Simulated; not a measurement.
# NaLiMg14O15: field gradients at two levels of theory

Cell: a computed structure from the Materials Project (it need not be an observed phase).

Space group Pmm2 (No. 25); a = 4.2816, b = 8.6242, c = 8.5318 Å.

```
site  Wyckoff  site symmetry       x       y       z
  Na       1b            mm2  0.0000  0.5000  0.5036
  Li       1a            mm2  0.0000  0.0000  0.9776
 Mg3       1b            mm2  0.0000  0.5000  0.9980
 Mg4       1a            mm2  0.0000  0.0000  0.5222
 Mg5       2h            m..  0.5000  0.2452  0.0011
 Mg7       2h            m..  0.5000  0.2527  0.4988
 Mg9       1c            mm2  0.5000  0.0000  0.2457
Mg10       1d            mm2  0.5000  0.5000  0.2520
Mg11       1c            mm2  0.5000  0.0000  0.7611
Mg12       1d            mm2  0.5000  0.5000  0.7478
Mg13       2g            m..  0.0000  0.2733  0.2484
Mg15       2g            m..  0.0000  0.2506  0.7557
 O17       1b            mm2  0.0000  0.5000  0.2372
 O18       1a            mm2  0.0000  0.0000  0.7517
 O19       1b            mm2  0.0000  0.5000  0.7634
 O20       2h            m..  0.5000  0.2411  0.2497
 O22       2h            m..  0.5000  0.2468  0.7489
 O24       1c            mm2  0.5000  0.0000  0.0113
 O25       1d            mm2  0.5000  0.5000  0.0031
 O26       1c            mm2  0.5000  0.0000  0.4871
 O27       1d            mm2  0.5000  0.5000  0.4965
 O28       2g            m..  0.0000  0.2480  0.0076
 O30       2g            m..  0.0000  0.2277  0.4859
```

One atom of each set is listed.

First run. Computed with an electronic-structure code: DFT, PBE, plane waves and PAW, scalar-relativistic, 420 eV cutoff, Γ-centred 5×3×3 k-points, Fermi–Dirac smearing 0.02 eV.

```csv
site,V_zz (10²¹ V/m²),η
Na,-2.22,0.70
Mg3,-1.77,0.30
Mg4,-2.55,0.02
Mg9,5.71,0.27
Mg13,-1.66,0.22
Mg15,0.76,0.01
O19,-2.78,0.50
O20,-2.63,0.04
O22,-0.30,0.23
O24,1.82,0.58
O26,-2.64,0.56
O27,-5.11,0.09
O28,1.79,0.62
O30,3.09,0.40
```

Second run. The same atoms and settings, except that the functional is r2SCAN and the cutoff is 500 eV.

Problem. Given the first result, estimate the second.

Solution. 

```
site   V_zz     η  change of V_zz
  Na  -2.27  0.70           -0.05
 Mg3  -1.86  0.31           -0.09
 Mg4  -2.66  0.01           -0.11
 Mg9   5.87  0.28           +0.16
Mg13  -1.72  0.16           -0.06
Mg15   0.78  0.01           +0.02
 O19  -2.84  0.50           -0.06
 O20  -2.76  0.02           -0.13
 O22  -0.31  0.31           -0.01
 O24   1.82  0.67            0.00
 O26  -2.75  0.51           -0.11
 O27  -5.23  0.09           -0.12
 O28   1.83  0.59           +0.04
 O30   3.21  0.39           +0.12
```

The largest change of V_zz is on Mg9, from 5.71 to 5.87. In per cent, |V_zz| changes by +2 on Na, +2 to +5 on Mg, 0 to +5 on O (all sites that start above 0.5). The table leaves out 9 of the 23 sites, with |V_zz| up to 2.60; their tensors move by 0.07 at most along any direction. The statements above cover all sites.

With these PAW files V_zz is typically within 2 to 3 % of all-electron values, but misses above 10 % occur on Li.
For the second run: At this cell the r2SCAN pressure is -5 GPa, so with r2SCAN the cell would shrink if it were relaxed. The entry's cell may itself be off.

Timing: of two timed runs behind this (inputs of 31 atoms), the shorter took 45 s of wall time and the longer 77 s, on one thread of Intel Xeon 6975P-C (Granite Rapids). Launch command: `dft run input.yaml --threads 1 --pin off --max-ram 2560MiB --backend cpu --events-out ev --progress --plain --runs-dir out`. The hosts were shared, so the times are rough. The program was a development build.
